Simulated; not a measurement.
Crystal: Fe.

```
CELL_PARAMETERS angstrom
2.41537 0.00000 0.00000
1.20126 2.35867 0.00000
0.00726 -0.00016 4.27309
ATOMIC_POSITIONS crystal
Fe 0.13700 0.22948 0.25000
Fe 0.86300 0.77052 0.75000
```

This isn't the form of Fe at room conditions, which is bcc.

A run of the program on this cell left the log below. Logs are shortened: lines on timing, memory, paths and dates and some standing lists are left out, and cuts for length are marked.

```text
Warning: RAYON_NUM_THREADS=1 ignored (pool sized by the plan → 1); use --threads N
Engine: dft, aarch64-unknown-linux-gnu
Pseudopotentials: kind: paw
Pseudopotential: Fe, paw, valence charge 16, recommended cutoff 420 eV (normal), Fe.paw
Functional definition: PBE
  parameter kappa = 0.804
  parameter beta = 0.06672455060314922
  exchange = pbe_x(kappa = kappa, mu = beta*pi^2/3)
  correlation = pbe_c(beta = beta)
Crystal: 2 atoms, lattice volume = 24.344 Å³
Basis set: ecut = 420 eV, 467 PW (Γ), exchange–correlation on 36×36×60 points (8 copies of the dense FFT grid, shifted against one another)
Bands: 23, of which v1, the nominal top of the filled ones, is band 16 counted from 1 (15 counted from 0)
Symmetry: 2 space group operations
Space group: P-1 (ITA 2), of the structure as read, at distance tolerance 2.9e-5 Å
Magnetic group: BNS 2.4 (UNI 4), of the structure as read, at distance tolerance 2.9e-5 Å
k-points: 398 of 792
Non-local potential: Fe, projectors of the file, l = 0: 3, l = 1: 2, l = 2: 3, l = 3: 1
PAW form: soft (Blöchl's): semilocal exchange-correlation on the pseudo side does not see the compensation charge
PAW one-centre angular grid: Fe, 590 points (default); XC on 64 Gauss nodes
Initial density: superposition of atomic densities (chi_scale 0.1, normalization cell)
Starting moments: Σ|m| = 6 μB on 2 of 2 sites
Initial wavefunctions: pseudopotential atomic-orbital guess
Functional: x = pbe(κ = 0.804, μ = 0.2195149727645171), c = pbe(β = 0.06672455060314922)
SCF iter   1: F=—  HF=-8960.425644 eV  |F-HF|=—  |Δ(HF+E_count)|=         —  Δρ=8.93e-2 (↑8.93e-2 ↓4.19e-2)  dr2=1.94e0  dr2_m=4.25e-1  M=4.722 μB ∫|m|=4.785 μB  β_m=0.30  ethr=3.10e-3  ⟨swp⟩=4.7  Hψ=67025  notcnv=0
Mixer restart at iter 1: flushing history
preconditioner: auto → none  [metal: Δε(μ)=0.014 eV  Ē_g=8.195 eV  σ=0.050 eV  W_gap=0.07  n_scr=4 (ndim 8)  ℏωp=30.1 eV  f_vac=0.000  D(μ)=2.46/eV (n_scr^D=34)  sad-step TF]
SCF iter   2: F=—  HF=-8959.743684 eV  |F-HF|=—  |Δ(HF+E_count)|=   6.82e-1  Δρ=2.84e-2 (↑1.49e-2 ↓2.84e-2)  dr2=1.81e-1  dr2_m=5.72e-2  M=5.115 μB ∫|m|=5.205 μB  β_m=0.34  ethr=3.10e-3  ⟨swp⟩=2.5  Hψ=32460  notcnv=0  defer=1092
SCF iter   3: F=—  HF=-8960.068034 eV  |F-HF|=—  |Δ(HF+E_count)|=   3.24e-1  Δρ=1.72e-2 (↑1.72e-2 ↓1.46e-2)  dr2=1.50e-2  dr2_m=4.52e-2  M=5.195 μB ∫|m|=5.319 μB  β_m=0.59  ethr=5.67e-4  ⟨swp⟩=2.3  Hψ=26095  notcnv=0  defer=1093
[... 10 lines left out ...]
Magnetization: 5.0185 μB (18.5092 up, 13.4908 down)
Absolute magnetization: 5.2361 μB (∫|ρ↑−ρ↓|, with the PAW one-centre terms)
Spin contamination: 0.0869 ħ² per cell (⟨S²⟩ above its minimum at these occupations)
Per-site moments (μB) at R_I (Å): [(2.5334288841465074, 0.99634156611), (2.5334288841465074, 0.99634156611)]
Free energy (F): -8960.631137 eV
Harris-Foulkes:  -8960.631137 eV  (|F-HF|=1.48e-9)
Internal energy: -8960.614057 eV  (E = F + TS)
E sigma→0 (E₀):  -8960.622597 eV
Entropy (-TS):   -0.017081 eV (-8.540 meV/atom)
Fermi energy:    17.260753 eV
--- Per-component energies (eV) ---
  E_band       = -464.910539
  E_kinetic    = 697.460391
  E_local      = -4311.317830  (includes V_loc(G=0)·N_el)
  E_nonlocal   = 441.139476
  E_hartree    = 1805.319074
  E_xc         = -234.227088
  E_vxc        = -301.501576  (∫ρ·V_xc dr)
  E_paw        = -2734.922181  (= ΣΔE_a)
  E_vpaw       = -601.326749  (= ΣTr[D̂ρ^β])
  E_aug_tail   = 0.001713  (compensation charges beyond the density's cutoff)
  E_ewald      = -4624.067613
  E_smearing   = -0.017081  (= −TS)
  E_closure    = 0.000000  (closes the sum)
  Σ components = -8960.631137   (vs F -8960.631137, Δ=0.00e0)
--- Forces (eV/Å), atoms counted from 1 ---
  atom   1  Fe     0.02812708    -0.06229151     0.00002765
  atom   2  Fe    -0.02812708     0.06229151    -0.00002765
  max |Σ_I F_I| component: 0.00e0 eV/Å
--- Stress (GPa, compression-positive) ---
       -2.992229      -0.253830       0.061738
       -0.253859      -4.136320      -0.003664
        0.061734      -0.003667      -2.714368
  P = ⅓ Tr σ = -3.2810 GPa (-32.810 kbar)
--- Band table (eV; the first three rows and the last of 796) ---
  k-point 0 ↑: bands = ["-70.9994", "-70.9483", "-37.1733", "-36.9498", "-36.8840", "-36.8629", "-36.7954", "-36.7866", "8.8530", "12.4235", "14.3499", "14.4354", "15.1258", "15.1311", "15.4816", "15.5350", "16.0057", "16.2206", "16.7915", "16.8226", "22.8828", "35.1937", "39.3815"]
  k-point 1 ↑: bands = ["-70.9960", "-70.9517", "-37.1532", "-36.9471", "-36.8880", "-36.8823", "-36.7948", "-36.7872", "9.1034", "12.3377", "14.3465", "14.4175", "15.0359", "15.2448", "15.4020", "15.4609", "16.0279", "16.1097", "16.2834", "16.6857", "24.2168", "35.4921", "37.5783"]
  k-point 2 ↑: bands = ["-70.9867", "-70.9611", "-37.0983", "-36.9559", "-36.9189", "-36.8988", "-36.7932", "-36.7888", "9.8215", "11.8738", "14.3845", "14.3897", "14.8102", "14.8546", "15.2952", "15.3355", "15.6243", "16.2788", "16.3720", "16.4009", "27.0695", "34.1120", "36.3701"]
  k-point 397 ↓: bands = ["-67.9503", "-67.9236", "-34.3303", "-34.2832", "-34.1225", "-34.0687", "-33.9992", "-33.9491", "14.0523", "14.7220", "15.0761", "16.0219", "17.2026", "17.5373", "18.1440", "19.2028", "19.3547", "19.6434", "20.2342", "22.6908", "26.3155", "27.0351", "30.7969"]
```

Problem. What input gives this log?

Solution. Single point with PBE, collinear spin, ferromagnetic start. The files as run (others can give the same):

input.yaml
```yaml
crystal:
  lattice:
    - [2.4153734936, 0.0, 0.0]
    - [1.2012560615, 2.3586740141, 0.0]
    - [0.0072576999, -0.0001609533, 4.2730867543]
  atoms:
    - { symbol: Fe, position: [0.13699537, 0.22948466, 0.2499991], spin: 3.0 }
    - { symbol: Fe, position: [0.86300463, 0.77051534, 0.7500009], spin: 3.0 }
hamiltonian:
  xc: pbe
  pseudopotentials: { kind: paw }
magnetization:
  spin_polarized: true
kpoints:
  mp_grid: { grid: [12, 11, 6] }
scf:
  occupations: { method: fermi_dirac, width: 0.05 }
output:
  forces: true
  stress: true
  eigenvalues: true
```

Potentials or basis: built-in PAW.
Run with:
```sh
$ dft run input.yaml --threads 1 --pin off --max-ram 2560MiB --backend cpu --events-out ev --progress --plain --runs-dir out
```

The PBE single point behind this (2 atoms in its input) took 54 s on one thread of Arm Neoverse N1, with a peak memory of 0.59 GiB. The host was shared, so the time is rough. The program was a development build.
